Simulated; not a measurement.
MnCl2 (Scacchite):

```
Mn Cl
1.0
     1.84300    1.06406    5.82333
    -1.84300    1.06406    5.82333
     0.00000   -2.12811    5.82333
Mn Cl
1 2
Cartesian
  0.0000 0.0000 0.0000
  0.0000 0.0000 13.1025
  0.0000 0.0000 4.3675
```

Program: an electronic-structure code. Alike in all runs: task single point; level PBE; potentials or basis built-in PAW; cell as given; k mesh 7 × 7 × 7; cutoff (eV) 420; smearing fermi-dirac 0.05 eV.

Task: Order these runs on this cell by their pressure, lowest first.
A. spin collinear, ferromagnetic start; fixed moment (μB) 5.0
B. spin collinear, program default start; fixed moment (μB) 0.0
C. spin collinear, ferromagnetic start; fixed moment (μB) 8.0
D. spin collinear, ferromagnetic start; fixed moment (μB) 6.0
E. spin collinear, ferromagnetic start; fixed moment (μB) 1.0

Result: B (-11.3 GPa), E (-6.7 GPa), A (-0.6 GPa), D (6.9 GPa), C (18.5 GPa).

Caveats: the total moment is fixed, so each spin has its own Fermi level; the thresholds are loose for stress; a cell with one magnetic atom can't hold antiferromagnetic order, which such compounds often take (some runs).

Cost: 5 timed runs behind this (PBE single point; inputs of 3 atoms) took 2.6 to 7.2 s of wall time each (median 5.3 s), on 2 threads of Arm Neoverse V2. The hosts were shared, so the times are rough. The program was a development build.
